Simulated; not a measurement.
## NbRu: single point with PBE

NbRu:

```
CELL_PARAMETERS angstrom
3.18400 0.00000 0.00000
0.00000 3.18400 0.00000
0.00000 0.00000 3.18400
ATOMIC_POSITIONS crystal
Ru 0.50000 0.50000 0.50000
Nb 0.00000 0.00000 0.00000
```

```
Program             : unnamed code
Task                : single point
Functional          : PBE
Potentials or basis : built-in PAW
Cutoff              : 420 eV (not typed: the program's choice for these potentials)
k mesh              : 8 × 8 × 8
Occupations         : fermi-dirac, width 0.05 eV
Spin                : no spin polarisation
```

* Pressure: -2.1 GPa
* Band gap on the k mesh: none (metal or under the smearing width)

Levels at points of the mesh, in eV from the Fermi level:
| k point | band 12 | band 13 | band 14 | band 15 | band 16 | band 17 |
| --- | --- | --- | --- | --- | --- | --- |
| (0.00, 0.00, 0.00) | -2.27 | -2.27 | -2.27 | 0.81 | 0.81 | 3.34 |
| (0.00, 0.00, -0.50) | -2.31 | -2.19 | -2.19 | -1.28 | -0.26 | -0.26 |
| (0.00, -0.50, -0.50) | -3.90 | -0.25 | 0.09 | 1.04 | 1.04 | 1.31 |
| (-0.50, -0.50, -0.50) | -2.86 | -2.86 | -2.86 | -0.18 | -0.18 | 3.31 |

Wall time 1.5 s on 1 thread of Arm Neoverse V1, with other jobs on the host, peak memory 0.29 GiB.
